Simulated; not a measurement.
# TiH$_{2}$: distorted cells

Theory: DFT PBEsol, scalar-relativistic, plane waves, PAW.

Cutoff 420 eV; k points 18×18×18 on the computed 3-atom cell (Γ-centred); Gaussian smearing, width 0.10 eV; no spin polarisation.

Reference cell:

```yaml
crystal:
  lattice:
    - [-1.59650, 1.59650, 2.13350]
    - [1.59650, -1.59650, 2.13350]
    - [1.59650, 1.59650, -2.13350]
  atoms:
    - { symbol: Ti, position: [0.00000, 0.00000, 0.00000] }
    - { symbol: H, position: [0.75000, 0.25000, 0.50000] }
    - { symbol: H, position: [0.25000, 0.75000, 0.50000] }
```

Each variant moves atoms of this cell by the vectors given, if any (Å), and then applies a symmetric strain (tensor components, Cartesian axes). The reference cell isn't relaxed at this level. Energies are per atom at zero smearing, counted from the lowest variant. Pressure is positive in compression.

1. strain (xx yy zz yz xz xy, %) 4.39 4.39 -4.61 0.00 0.00 0.00
2. strain (xx yy zz yz xz xy, %) -1.89 -1.89 4.11 0.00 0.00 0.00
3. strain (xx yy zz yz xz xy, %) 2.42 2.42 8.42 0.00 0.00 0.00

```csv
result,ΔE (meV/atom),P (GPa)
A,77.4,-18.19
B,0.0,-5.57
C,19.8,-11.11
```

(1) Which variant gave which result?

Results:

(1) A is 3, B is 2, C is 1. The pressure falls as the cell grows: from the smallest volume to the largest the variants are 2, 1, 3.

Run times: 3 timed runs behind this (PBEsol single point; inputs of 3 atoms) needed 12 to 16 s of wall time each, on one thread (processor not recorded). The program was a development build.
